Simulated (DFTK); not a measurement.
The system is CsH.

```
Cs H
1.0
     3.81841    0.00000    0.00000
     0.00000    3.81841    0.00000
     0.00000    0.00000    3.81841
Cs H
1 1
Cartesian
  0.0000 0.0000 0.0000
  1.9092 1.9092 1.9092
```

The cell comes from a database or a generator and needn't be the stable form of this composition.

| Item | Value |
| --- | --- |
| Program | DFTK 0.8.2 |
| Task | single point |
| Functional | PBE |
| Potentials or basis | dojo.nc.sr.pbe.v0_4_1.standard.upf (PBE) |
| Cutoff | 980 eV |
| k mesh | 7 × 7 × 7 |
| Occupations | fermi-dirac, width 0.05 eV |
| Spin | no spin polarisation |

On this cell: pressure 0.3 GPa; largest force zero by symmetry; band gap on the k mesh 3.07 eV, indirect (least direct gap 3.18 eV).

The same run follows on a disturbed copy (atoms moved at random, drawn with an rms of 0.05 Å):

```
Cs H
1.0
     3.81841    0.00000    0.00000
     0.00000    3.81841    0.00000
     0.00000    0.00000    3.81841
Cs H
1 1
Cartesian
  -0.0630 -0.0007 -0.0182
  1.9216 1.8842 1.9297
```

Task: What does the disturbed cell give?

Result: The energy moves by +0.7 meV/atom; pressure 0.3 GPa; largest force 0.032 eV/Å; band gap on the k mesh 3.08 eV, indirect (least direct gap 3.18 eV).

Forces in eV/Å, atoms in the order of the input:
```
Cs   0.027 -0.009  0.014
H   -0.027  0.009 -0.014
```

Caveats: spin-orbit coupling is left out, which moves the levels of the heavy elements; an odd mesh through Γ misses points on the zone boundary, where band edges often lie.

Cost: of two timed runs behind this (PBE single point; inputs of 2 atoms), the shorter took 74 s of wall time and the longer 15 min, on one thread of Intel Xeon Platinum 8488C (Sapphire Rapids). Launch command: `julia --threads=1 run.jl`. The hosts were shared with other jobs, which can slow a run.
